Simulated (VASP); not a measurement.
# CsH (Pm-3m) in VASP: a series of runs

The runs below take CsH through single point, with PBE.

Program: VASP 6.6.1. These are calculated values, not measurements. Logs are shortened: lines on timing, memory, paths and dates and some standing lists are left out, and cuts for length are marked.

**1. Starting point**

The structure is cubic, space group Pm-3m (No. 221). The conventional cell has a = 3.818 Å, b = 3.818 Å, c = 3.818 Å, α = 90.00°, β = 90.00°, γ = 90.00°. Cs (site symmetry m-3m) is surrounded by 8 H at 3.31 Å. H (site symmetry m-3m) has 8 Cs at 3.31 Å as nearest neighbours.

The cell comes from a database or a generator and needn't be the stable form of this composition.

**2. Single point, PBE**

File INCAR:

```
ADDGRID = F ; ALGO = Normal
EDIFF = 1E-6 ; ENCUT = 900
GGA = PE ; ISIF = 2
ISMEAR = 0 ; LASPH = T
LCHARG = F ; LREAL = F
LWAVE = F ; NBANDS = 12
NELM = 100 ; PREC = Accurate
SIGMA = 0.05
```

File KPOINTS:

```
k-points
0
Gamma
  4 4 4
```

File POSCAR:

```
CsH
1.0
    3.8184085400      0.0000000000      0.0000000000
    0.0000000000      3.8184085400      0.0000000000
    0.0000000000      0.0000000000      3.8184085400
Cs H
1 1
Direct
    0.0000000000      0.0000000000      0.0000000000
    0.5000000000      0.5000000000      0.5000000000
```

Potentials or basis: VASP PAW PBE potentials, release 64 (Cs_sv, H).

Command:

```bash
$ cat potpaw_PBE.64/Cs_sv/POTCAR potpaw_PBE.64/H/POTCAR > POTCAR
$ mpirun -np 1 vasp_std > vasp.out
```

OUTCAR:

```text
EDIFF = 1E-6
   ENCUT = 900
   GGA = PE
   ISIF = 2
   ISMEAR = 0
   LASPH = T
   LREAL = F
   NELM = 100
   PREC = Accurate

 Found     10 irreducible k-points:

 Following reciprocal coordinates:
            Coordinates               Weight
  0.000000  0.000000  0.000000      1.000000
  0.250000  0.000000  0.000000      6.000000
  0.500000  0.000000  0.000000      3.000000
  0.250000  0.250000  0.000000     12.000000
  0.500000  0.250000  0.000000     12.000000
  0.500000  0.500000  0.000000      3.000000
   k-points           NKPTS =     10   k-points in BZ     NKDIM =     10   number of bands    NBANDS=     12
   number of dos      NEDOS =    301   number of ions     NIONS =      2
   total plane-waves  NPLWV =  64000
   dimension x,y,z NGX =    40 NGY =   40 NGZ =   40
   dimension x,y,z NGXF=    80 NGYF=   80 NGZF=   80
   ions per type =               1   1
   NGX,Y,Z   is equivalent  to a cutoff of  17.42, 17.42, 17.42 a.u.
   NGXF,Y,Z  is equivalent  to a cutoff of  34.83, 34.83, 34.83 a.u.
 SYSTEM =  unknown system
   PREC   = accura    normal or accurate (medium, high low for compatibility)
   ISTART =      0    job   : 0-new  1-cont  2-samecut
   ICHARG =      2    charge: 1-file 2-atom 10-const
   ISPIN  =      1    spin polarized calculation?
   LNONCOLLINEAR =      F non collinear calculations
   LSORBIT =      F    spin-orbit coupling
   LASPH  =      T    aspherical Exc in radial PAW
   ENCUT  =  900.0 eV  66.15 Ry    8.13 a.u.   9.34  9.34  9.34*2*pi/ulx,y,z
   NELM   =    100;   NELMIN=  2; NELMDL= -5     # of ELM steps
   EDIFF  = 0.1E-05   stopping-criterion for ELM
   LREAL  =      F    real-space projection
   EDIFFG = 0.1E-04   stopping-criterion for IOM
   NSW    =      0    number of steps for IOM
   IBRION =     -1    ionic relax: 0-MD 1-quasi-New 2-CG
   NFREE  =      0    steps in history (QN), initial steepest desc. (CG)
   ISIF   =      2    stress and relaxation
   ISYM   =      2    0-nonsym 1-usesym 2-fastsym
   POTIM  = 0.5000    time-step for ionic-motion
   TEBEG  =    0.0;   TEEND  =   0.0 temperature during run
   PSTRESS=    0.0 pullay stress
   NELECT =      10.0000    total number of electrons
   NUPDOWN=      -1.0000    fix difference up-down
   EMIN   =  10.00;   EMAX   =-10.00  energy-range for DOS
   EFERMI =   0.00;   METHOD = LEGACY
   ISMEAR =     0;   SIGMA  =   0.05  broadening in eV -4-tet -1-fermi 0-gaus
   EFERMI_NEDOS =   21; number of points for ismear=-14 and -15
   IALGO  =     38    algorithm
   IMIX   =      4    mixing-type and parameters
     AMIX     =   0.40;   BMIX     =  1.00
     AMIX_MAG =   1.60;   BMIX_MAG =  1.00
  volume/ion in A,a.u.               =      27.84       187.85
  Fermi-wavevector in a.u.,A,eV,Ry     =   0.923689  1.745519 11.608509  0.853201
  Thomas-Fermi vector in A             =   2.049353
   LORBIT       =      0    0 simple, 1 ext, 2 COOP (PROOUT), +10 PAW based schemes
   GGA     = PE    functional components
   LHFCALC =     F    Hartree Fock is set to
   AEXX    =    0.0000 exact exchange contribution
   IVDW    =     0    specifies the selected vdW correction
   LEPSILON=     F    determine dielectric tensor
   LRPA    =     F    only Hartree local field effects (RPA)
 non-spin polarized calculation
 Gauss-broadening in eV      SIGMA  =   0.05
  energy-cutoff  :      900.00
  volume of cell :       55.67
 maximum number of plane-waves:      3448
 NGX is ok and might be reduce to    40
   NGX = 19   NGY = 19   NGZ = 19

 number of electron      10.0000000 magnetization

 Free energy of the ion-electron system (eV)
  ---------------------------------------------------
  ext. energy  EPLUGINS =         0.00000000
  ---------------------------------------------------
  free energy    TOTEN  =        -4.44333103 eV

  energy without entropy =       -4.44333103  energy(sigma->0) =       -4.44333103

 E-fermi :   0.9355     XC(G=0):  -7.9412

 val. band max:        0.7095163338   @ k =   0.5000   0.5000   0.5000
 cond. band min:       3.3424863895   @ k =   0.5000   0.0000   0.0000
 fundamental gap:      2.6329700557
 Fermi energy:         0.9355017212

 k-point     1 :       0.0000    0.0000    0.0000
  band No.  band energies     occupation
      1     -21.1334      2.00000
      2      -7.2116      2.00000
      3      -7.2116      2.00000
      4      -7.2116      2.00000
      5      -1.2719      2.00000
      6       4.0520      0.00000
      7       4.0520      0.00000
      8       7.8492      0.00000
      9      10.0907      0.00000
     10      10.0907      0.00000
     11      10.0907      0.00000
     12      11.1155      0.00000

 k-point     2 :       0.2500    0.0000    0.0000
  band No.  band energies     occupation
      1     -21.0572      2.00000
      2      -8.0414      2.00000
      3      -7.1360      2.00000
      4      -7.1360      2.00000
      5      -0.4871      2.00000
      6       4.3943      0.00000
      7       4.4792      0.00000
      8       7.6572      0.00000
      9       7.8501      0.00000
     10       7.8501      0.00000
     11      10.2933      0.00000
     12      12.0568      0.00000

 k-point     3 :       0.5000    0.0000    0.0000
  band No.  band energies     occupation
      1     -20.9783      2.00000
      2      -8.7157      2.00000
      3      -7.0578      2.00000
      4      -7.0578      2.00000
      5       0.4476      2.00000
      6       3.3425      0.00000
      7       4.8327      0.00000
      8       6.7869      0.00000
      9       6.7869      0.00000
     10      10.3794      0.00000
     11      10.5221      0.00000
     12      11.2108      0.00000

 k-point     4 :       0.2500    0.2500    0.0000
  band No.  band energies     occupation
      1     -20.9828      2.00000
      2      -7.9717      2.00000
      3      -7.8637      2.00000
      4      -7.0637      2.00000
      5      -0.1720      2.00000
      6       4.3354      0.00000
      7       6.0023      0.00000
      8       6.5608      0.00000
      9       7.9266      0.00000
     10       8.1611      0.00000
     11       8.6350      0.00000
     12      10.4535      0.00000

 k-point     5 :       0.5000    0.2500    0.0000
  band No.  band energies     occupation
      1     -20.9058      2.00000
      2      -8.5670      2.00000
      3      -7.7875      2.00000
      4      -6.9891      2.00000
      5      -0.0284      2.00000
      6       4.3087      0.00000
      7       6.2632      0.00000
      8       6.2815      0.00000
      9       7.1760      0.00000
     10       8.7475      0.00000
     11       9.5729      0.00000
     12      11.3541      0.00000

 k-point     6 :       0.5000    0.5000    0.0000
  band No.  band energies     occupation
      1     -20.8309      2.00000
      2      -8.4056      2.00000
      3      -8.4056      2.00000
      4      -6.9182      2.00000
      5      -0.5401      2.00000
      6       5.1229      0.00000
      7       6.9997      0.00000
      8       7.5406      0.00000
      9       7.5406      0.00000
     10       7.7064      0.00000
     11       7.7064      0.00000
     12      12.2798      0.00000

 [... further k-points ...]

------------------------ aborting loop because EDIFF is reached ----------------------------------------

  FORCE on cell =-STRESS in cart. coord.  units (eV):
  Direction    XX          YY          ZZ          XY          YZ          ZX
  --------------------------------------------------------------------------------------
  -------------------------------------------------------------------------------------
  Total        0.1587943      0.1587943      0.1587943      0.0000000      0.0000000      0.0000000
  in kB        4.5698107      4.5698107      4.5698107      0.0000000      0.0000000      0.0000000
  external PRESSURE =       4.5698107 kB  Pullay stress =       0.0000000 kB

 VOLUME and BASIS-vectors are now :
 -----------------------------------------------------------------------------
  energy-cutoff  :      900.00
  volume of cell :       55.67
      direct lattice vectors                 reciprocal lattice vectors
     3.818408540  0.000000000  0.000000000     0.261889211  0.000000000  0.000000000
     0.000000000  3.818408540  0.000000000     0.000000000  0.261889211  0.000000000
     0.000000000  0.000000000  3.818408540     0.000000000  0.000000000  0.261889211

 POSITION                                       TOTAL-FORCE (eV/Angst)
 -----------------------------------------------------------------------------------
      0.00000      0.00000      0.00000         0.000000      0.000000      0.000000
      1.90920      1.90920      1.90920         0.000000      0.000000      0.000000
 -----------------------------------------------------------------------------------
    total drift:                               -0.000000      0.000000     -0.000000

  FREE ENERGIE OF THE ION-ELECTRON SYSTEM (eV)
  ---------------------------------------------------
  free  energy   TOTEN  =        -4.4433310250 eV

  energy  without entropy=       -4.4433310250  energy(sigma->0) =       -4.44333103
```

Wall time 13 s (1 thread of Intel Xeon Platinum 8488C (Sapphire Rapids), shared host); peak memory 0.23 GiB.

The run converged, but some of its settings lie outside the range that counts as converged, so its numbers aren't taken as properties of the crystal.

What came out:

```yaml
Free_energy: -4.4433 eV
Pressure: 0.5 GPa
Band_gap_on_the_k_mesh: 2.63 eV, indirect (least direct gap 2.72 eV)
```

Caveat: spin-orbit coupling is left out, which moves the levels of the heavy elements.

**3. Single point, PBE**

Changes to INCAR since step 2:

```diff
@@ -1,3 +1,3 @@
 ADDGRID = F ; ALGO = Normal
-EDIFF = 1E-6 ; ENCUT = 900
+EDIFF = 1E-6 ; ENCUT = 300
 GGA = PE ; ISIF = 2
```

File KPOINTS:

```
k-points
0
Gamma
  7 7 7
```

POSCAR is that of step 2.

Potentials or basis: VASP PAW PBE potentials, release 64 (Cs_sv, H).

Command:

```bash
$ cat potpaw_PBE.64/Cs_sv/POTCAR potpaw_PBE.64/H/POTCAR > POTCAR
$ mpirun -np 1 vasp_std > vasp.out
```

Run time: 3.9 s. Hardware: 1 thread of Intel Xeon Platinum 8488C (Sapphire Rapids), shared host; peak memory 0.13 GiB.

These settings aren't checked as converged: the numbers below hold their error.

What came out:

```
Free energy            : -4.4384 eV
Pressure               : 0.0 GPa
Band gap on the k mesh : 3.04 eV, indirect (least direct gap 3.16 eV)
```

Caveat: the cutoff is under 1.25 times the usual one of these potentials, so pressure, stress and relaxed cells hold a basis-set (Pulay) error; spin-orbit coupling is left out, which moves the levels of the heavy elements; an odd mesh through Γ misses points on the zone boundary, where band edges often lie.
